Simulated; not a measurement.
Compressing SiF4: a fit and a missing row

SiF4, I-43m, a = 5.515 Å. The structure is a COD entry; whether it is the stable form wasn't checked. The program: PBE+D3(BJ), PAW, 420 eV, Γ-centred 6×6×6 mesh on 5 atoms, Gaussian smearing 0.02 eV; no spin polarisation. Shape and atoms are relaxed at each volume; pressure is positive in compression.

```tsv
V (Å³/atom)	P (GPa)
14.758	?
15.261	0.90
15.764	0.55
16.267	0.27
16.770	-0.01
17.273	-0.09
17.776	-0.22
18.447	-0.38
```

Problem. Take V0 = 16.770 Å³/atom, count pressures from its P0 = -0.01 GPa, fit the third-order Birch–Murnaghan form to the other rows, and predict the missing pressure.

Solution. With the Eulerian strain f = ½[(V0/V)^(2/3) − 1] and y = (P − P0)/[3f(1 + 2f)^(5/2)], the form is the line y = B0 + 1.5 B0 (B0′ − 4) f. Rows (f, y): 0.03244, 7.99; 0.02105, 8.00; 0.01025, 8.66; -0.00975, 2.87; -0.01905, 4.05; -0.03078, 4.70. Means f = 0.0006933, y = 6.0450; Σ(Δf)² = 0.003003, ΣΔfΔy = 0.2414; the slope is their ratio. y = 5.989 + 80.39 f GPa, so B0 = 6.0 GPa and B0′ = 4 + 2 × (80.39)/(3 × 5.989) = 12.95. At V = 14.758, f = 0.04447, y = 9.564 and P = 1.57 GPa. The run gave 1.35 GPa, so the fit is 0.22 GPa too high, 13 % of the span of the series, against an rms of 0.06 GPa on the fitted rows. The row lies outside the fitted range. A fourth-order term fitted to the same rows gives P = 1.69 GPa at this row's volume (the line 1.57, the run 1.35), no gain. A B0′ outside 2 to 8 is unusual except in layered or molecular crystals, and here it hangs on few rows.

Cost: 8 runs of about 1.8 core-minutes in all, on Arm Neoverse V1 (shared hosts).